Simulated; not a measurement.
Level of theory: DFT PBE, scalar-relativistic, plane waves, PAW. All cells share a 420 eV cutoff and Γ-centred k meshes spaced at most about 0.3 Å⁻¹ (about 0.25 or finer for metals, 2π included). Spin is collinear.

Temperature and zero-point effects are left out.

Two forms of MnS were relaxed alike.

A. (opposed moments near 4.1 μB on the magnetic atoms; signs in the order of the file + − 0 0)

```
CELL_PARAMETERS angstrom
1.82018 1.05088 5.88591
-1.82018 1.05088 5.88591
0.00000 -2.10176 5.88591
ATOMIC_POSITIONS crystal
Mn 0.50000 0.50000 0.50000
Mn 0.00000 0.00000 0.00000
S 0.75000 0.75000 0.75000
S 0.25000 0.25000 0.25000
```

B. (parallel moments up to 4.0 μB)

```
CELL_PARAMETERS angstrom
0.00000 2.54760 2.54760
2.54760 0.00000 2.54760
2.54760 2.54760 0.00000
ATOMIC_POSITIONS crystal
Mn 0.00000 0.00000 0.00000
S 0.50000 0.50000 0.50000
```

Question: Which magnetic state is lower, and by how much?

Answer: A is lower, by 66 meV/atom. The two are one arrangement of atoms in two magnetic states, so this is the energy between those states, with the strain that each brings. A has space group R-3m (No. 166), 16.9 Å³/atom and a gap of 0.71 eV on its mesh; B has the rock salt type, space group Fm-3m (No. 225), 16.5 Å³/atom and no gap. Origin: A, reached from a Materials Project cell; B, reached from a cell as deposited in COD, among other starts.

Kohn–Sham gaps at this level usually fall short of measured ones. No Hubbard U is applied to the 3d shell of Mn. Another magnetic order may lie lower.
